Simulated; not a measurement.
# Ti$_{3}$InC (Pm-3m): electronic heat capacity and spin susceptibility from the density of states

All numbers below come from DFT PBE, scalar-relativistic, plane waves, PAW.

Settings: cutoff 420 eV, Γ-centred mesh 8×8×8 on the computed 5-atom cell, Gaussian smearing of 0.10 eV; no spin polarisation.

Relaxed cell: Pm-3m, a = 4.246 Å, b = 4.246 Å, c = 4.246 Å, α = 90.00°, β = 90.00°, γ = 90.00°, 5 atoms in the primitive cell. Whether it is the stable form of this composition wasn't checked.

The density of states at the Fermi level is 3.560 states/eV in the cell of 5 atoms (1 formula unit; both spins, tetrahedra on a 12×12×12 mesh).

What Sommerfeld coefficient and Pauli susceptibility does this give?

Per formula unit N(E_F) = 3.560 states/eV. γ = (π²/3) k_B² N(E_F) N_A = 2.357 mJ/(mol K²) per state/eV, so γ = 8.4 mJ/(mol K²), a mole of formula units. χ_P = μ_B² N(E_F) N_A = 3.23×10⁻⁵ emu/mol per state/eV gives 11.5×10⁻⁵ emu/mol. This is the bare band result: a measured γ of the same phase is as a rule larger by a factor 1 + λ from phonons and spin fluctuations, the spin part of χ is larger by the Stoner factor, and a measured χ also holds orbital and core terms. N(E_F) at one energy is sensitive to the mesh where the density of states has sharp peaks.

The PBE single point behind this (5 atoms in its input) took 69 s on one thread (processor not recorded). The program was a development build.
